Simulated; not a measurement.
## Strain response of Cu2Sb

Theory: DFT PBEsol, scalar-relativistic, plane waves, PAW. (420 eV cutoff, 10×10×6 k-mesh, Gaussian smearing of 0.10 eV, no spin polarisation)

The relaxed crystal:

```
CELL_PARAMETERS angstrom
3.95762 0.00000 0.00000
0.00000 3.95762 0.00000
0.00000 0.00000 6.04237
ATOMIC_POSITIONS crystal
Cu 0.00000 0.00000 0.00000
Cu 0.50000 0.50000 0.00000
Cu 0.00000 0.50000 0.26404
Cu 0.50000 0.00000 0.73596
Sb 0.00000 0.50000 0.69754
Sb 0.50000 0.00000 0.30246
```

Deformation: biaxial strain in the a-b plane, with the length and tilt of c and the atoms relaxed, all within the symmetry that the strain leaves. Energies are extrapolated to zero smearing. Stress is positive in compression, on the Cartesian axes of the cell above.

```csv
strain (%),ΔE (meV/atom),a (Å),b (Å),c (Å),σxx (GPa),σyy (GPa),σzz (GPa)
-4.5,31.3,3.780,3.780,6.349,7.16,7.16,0.00
-3.0,?,3.839,3.839,?,?,?,?
-1.5,3.2,3.898,3.898,6.133,2.22,2.22,0.00
+0.0,0.0,3.958,3.958,6.042,0.01,0.01,0.02
+1.5,?,4.017,4.017,?,?,?,?
+3.0,12.2,4.076,4.076,5.874,-3.55,-3.55,0.01
+4.5,23.5,4.136,4.136,5.774,-4.28,-4.28,0.00
```

Fill in the row at -3.0 %.

ΔE 13.5 meV/atom; c 6.229 Å; σxx 4.78 GPa; σyy 4.78 GPa; σzz 0.00 GPa.

Fill in the row at +1.5 %.

ΔE 3.2 meV/atom; c 5.963 Å; σxx -2.11 GPa; σyy -2.11 GPa; σzz 0.01 GPa.

Wall-clock times with 6 atoms in the input, where recorded: PBEsol single point, 37 s; PBEsol cell relaxation (6 runs), 3.7 to 5 min each. They ran on one thread of Arm Neoverse V1. Launch command: `dft run input.yaml --threads 1 --pin off --max-ram 2560MiB --backend cpu --events-out ev --progress --plain --runs-dir out`. Each time covers all that its run computed. The hosts were shared, and the program was a development build.
